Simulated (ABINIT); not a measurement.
Crystal: YTe.

```
Te Y
1.0
     0.00000    3.04000    3.04000
     3.04000    0.00000    3.04000
     3.04000    3.04000    0.00000
Te Y
1 1
Direct
  0.00000 0.00000 0.00000
  0.50000 0.50000 0.50000
```

```yaml
Program: ABINIT 10.8.3 (patched build)
Task: single point
Functional: PBE
Potentials_or_basis: JTH PAW PBE v2.0
Cutoff: 435 eV
k_mesh: 8 × 8 × 8
Occupations: fermi-dirac, width 0.05 eV
Spin: no spin polarisation
```

On this cell: pressure 2.9 GPa; largest force zero by symmetry; band gap on the k mesh none (metal or under the smearing width).

The same run follows on a disturbed copy (atoms moved at random, drawn with an rms of 0.05 Å):

```
CELL_PARAMETERS angstrom
0.00000 3.04000 3.04000
3.04000 0.00000 3.04000
3.04000 3.04000 0.00000
ATOMIC_POSITIONS crystal
Te 0.01398 0.99620 0.98413
Y 0.49002 0.49989 0.51161
```

Problem. What changes?

Solution. The energy (extrapolated to zero smearing) moves by +20.2 meV/atom; pressure 3.3 GPa; largest force 0.713 eV/Å; band gap on the k mesh none (metal or under the smearing width).

Forces on the atoms (eV/Å):
```
Te   0.599  0.065 -0.381
Y   -0.599 -0.065  0.381
```

Stress tensor (GPa, compression positive):
```
 3.79 -0.02  0.14
-0.02  2.89  0.02
 0.14  0.02  3.27
```

Cost: of two timed runs behind this (PBE single point; inputs of 2 atoms), the shorter took 9.1 s of wall time and the longer 64 s, on one thread of Intel Xeon 6975P-C (Granite Rapids). Launch command: `abinit run.abi > log 2>&1`. The hosts were shared with other jobs, which can slow a run.
